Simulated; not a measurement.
A failed SCF run of Ni

We look at Ni: an experimental structure (space group Fm-3m), with 1 atom per cell. Source: COD entry 9013000; the sample's temperature and pressure aren't taken into account, and it need not be the stable phase.

The calculation used DFT, PBE, PAW, plane waves, scalar-relativistic.

```yaml
crystal:
  lattice:
    - [0.0, 1.7701, 1.7701]
    - [1.7701, 0.0, 1.7701]
    - [1.7701, 1.7701, 0.0]
  atoms:
    - { symbol: Ni, position: [0.0, 0.0, 0.0], spin: 2.0 }
magnetization:
  spin_polarized: true
hamiltonian:
  xc: pbe
  pseudopotentials: { kind: paw }
basis:
  ecutwfc: 420
kpoints:
  mp_grid: { grid: [12, 12, 12] }
scf:
  occupations: { method: fermi_dirac, width: 0.05 }
  lower_state_search: "off"
  algorithm: density_mixing
  max_iter: 50
  mixing: { algorithm: broyden, ndim: 2, beta: 1.0, preconditioner: none }
output:
  forces: true
  stress: true
```

The starting density is a sum of atomic densities.

With one magnetic atom in the cell its copies can only be parallel; orders in a larger cell may lie lower. Only one magnetic start was run, with no search, so the state need not be the lowest.

Launched as:
```sh
dft run input.yaml --threads 2 --pin off --max-ram 5120MiB --backend cpu --events-out ev --progress --plain --runs-dir out
```

Time: 3.3 s on 2 threads of Arm Neoverse V2 (shared host), peak memory 0.22 GiB.

```tsv
iteration	Harris–Foulkes energy + 5840 (eV)	largest residual (eV)	M (μB)	absolute moment (μB)
1	0.5509	1.41e+00	0.96	1.06
2	0.7882	5.93e-01	0.70	0.91
3	0.2826	3.37e-02	0.72	0.86
4	0.2787	1.81e-02	0.71	0.80
5	0.2768	5.43e-03	0.71	0.79
6	0.2859	1.11e-02	0.68	0.82
10	0.2745	4.73e-04	0.69	0.79
14	0.2748	1.55e-03	0.69	0.79
19	0.2747	7.69e-04	0.69	0.79
23	0.2743	1.37e-04	0.69	0.79
28	0.2743	1.66e-04	0.69	0.79
32	0.2742	5.54e-05	0.69	0.79
37	0.2742	1.49e-05	0.69	0.79
41	0.2742	7.07e-05	0.69	0.79
46	0.2742	2.01e-05	0.69	0.79
47	0.2742	2.55e-05	0.69	0.79
48	0.2742	4.79e-06	0.69	0.79
49	0.2742	1.68e-05	0.69	0.79
50	0.2742	5.40e-06	0.69	0.79
```

The run ends with: did not converge after 50 iterations: magnetization_residual = 5.40e-6 (threshold 1.00e-7), under the density mixer `broyden` [...]

Task: What is the cause, and what cures it?

Result: The residual is still falling at the end, but too slowly: by 5.4 decades in 50 iterations (from 1.4e+00 to 5.4e-06 eV); the run has run out of iterations. The test that isn't met at the end is that of the magnetisation (residual 5.40e-6 eV). The setting at fault is “Broyden, β 1.0, history 2, no preconditioner”: with the default settings (MSR1 mixing, preconditioner none) the same cell converges in 11 iterations, spin-polarised, site moments Ni1 0.73 μB, total 0.69 μB per cell, no gap on the k-mesh. Changes that cure it: mixing history raised to 8 (13 iterations); iteration limit raised to 200 (90 iterations); Kerker preconditioner added (40 iterations).
